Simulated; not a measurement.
The system is TiO2.

```
CELL_PARAMETERS angstrom
1.49733 0.86448 6.98154
-1.49733 0.86448 6.98154
0.00000 -1.72897 6.98154
ATOMIC_POSITIONS crystal
Ti 0.00000 0.00000 0.00000
O 0.37953 0.37953 0.37953
O 0.62047 0.62047 0.62047
```

Measurements of this composition are mostly on another form, of space group No. 141.

```yaml
Program: an electronic-structure code
Task: relaxation of cell and atoms
Functional: r2SCAN
Potentials_or_basis: built-in PAW
Cutoff: "500 eV (not typed: the program's choice for these potentials)"
k_mesh: 10 × 10 × 10
Occupations: fermi-dirac, width 0.05 eV
Spin: no spin polarisation
Hubbard_terms: Ti d U = 1 eV
```

At the start: volume 18.07 Å³/atom.

Q: Where does the relaxation end?

A: It ends after 19 steps and the volume is 13.41 Å³/atom (-25.8 %); space group R-3m (No. 166, to 0.05 Å).

The path:
| step | energy change (eV) | largest force (eV/Å) | volume (Å³) |
| --- | --- | --- | --- |
| 1 | 0.0000 | 0.4446 | 54.22 |
| 2 | -0.0108 | 0.0758 | 53.98 |
| 3 | -0.0120 | 0.0003 | 53.58 |
| 4 | -0.0120 | 0.0007 | 53.58 |
| 5 | -0.0121 | 0.0008 | 53.53 |
| 6 | -0.0131 | 0.0446 | 51.14 |
| 7 | -0.0132 | 0.0052 | 51.68 |
| 8 | -0.0142 | 0.0033 | 50.68 |
| 9 | -0.0157 | 0.0400 | 49.08 |
| 10 | -0.0172 | 0.0025 | 48.13 |
| 11 | -0.0203 | 0.1236 | 45.47 |
| 12 | -0.0251 | 0.0310 | 43.07 |
| 13 | -0.0262 | 0.0153 | 42.56 |
| 14 | -0.0284 | 0.0053 | 41.25 |
| 15 | -0.0289 | 0.0011 | 40.75 |
| 16 | -0.0291 | 0.0035 | 40.37 |
| 17 | -0.0237 | 0.0049 | 40.37 |
| 18 | -0.0238 | 0.0012 | 40.23 |
| 19 | -0.0237 | 0.0013 | 40.23 |

Final structure:
```
Ti O
1.0
     1.49049    0.86054    5.22815
    -1.49049    0.86054    5.22815
     0.00000   -1.72107    5.22815
Ti O
1 2
Direct
  0.00000 0.00000 0.00000
  0.39401 0.39401 0.39401
  0.60599 0.60599 0.60599
```

Caveat: the volume moved by over 15 %; the plane-wave basis is chosen anew once the cell has moved, so the energies of steps on either side of that aren't comparable; the PAW data sets come from PBE, with cores solved anew for the run's functional, which leaves a small shift of forces and pressure.

The r2SCAN+U cell relaxation behind this (3 atoms in its input) took 2.2 min (wall time) on 2 threads of Arm Neoverse V2, with a peak memory of 0.65 GiB. Launch command: `dft run input.yaml --threads 2 --pin off --max-ram 5632MiB --backend cpu --events-out ev --progress --plain --runs-dir out`. The host was shared with other jobs. The program was a development build.
